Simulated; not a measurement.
## All-electron card of LuSi₂Ru₂

```xyz
5
Lattice="-2.0655 2.0655 4.7055 2.0655 -2.0655 4.7055 2.0655 2.0655 -4.7055" Properties=species:S:1:pos:R:3 pbc="T T T"
Lu    0.0000    0.0000    0.0000
Si    0.0000    0.0000    2.6163
Si    0.0000    0.0000    6.7947
Ru    0.0000    2.0655    2.3527
Ru    2.0655    0.0000    2.3527
```

Atoms are numbered in the order listed.

The cell comes from COD entry 1521571, which wasn't checked; take it as a given geometry.

Spin polarisation is left out, and whether a magnetic state lies lower isn't shown here.

No spin–orbit coupling, which matters for the heavy atoms here.

Methods: DFT, PBE, all-electron LAPW, scalar-relativistic; DFT, PBE, PAW with the program's default frozen-core files, scalar-relativistic.

For LAPW: a Γ-centred 9×9×12 k mesh, Fermi–Dirac smearing of 0.05 eV, basis error target 1 meV/atom, no spin polarisation; this mesh doesn't keep the crystal's whole symmetry, which leaves small spurious terms. PAW takes a cutoff of 420 eV at this cell. The runs share mesh, smearing and spin set-up. Values come from LAPW unless marked.

- Löwdin charges (with 0.47 e of the cell spilling out of the atomic basis, so their sizes and signs hang on that basis): Lu1 0.34, Si2 0.32, Ru4 -0.26 e
- Band gap: none: with an odd electron count and no spin polarisation the bands can't all be full, a metal in this set-up (spin order or a larger cell could open a gap)
- Largest force: 0.2212 Ry/bohr on Si2
- Density of states at the Fermi level (0.2 eV bin): 4.97 states/eV per cell
- Bader charges (from the PAW run): Lu1 +1.55, Si2 +1.39, Ru4 -2.17 e
- Volume per atom: 108.4 bohr³

(1) Give the computed value. Stress xx, yy, zz (compression positive).

(2) Predict this quantity. Pressure at this cell.

Answers

(1) 76.22, 76.22, 22.44 GPa.

(2) 58.3 GPa.

Of two timed runs behind this (inputs of 5 atoms), the shorter needed 67 s of wall time and the longer 5.5 min, on 2 threads (processor not recorded). The program was a development build.
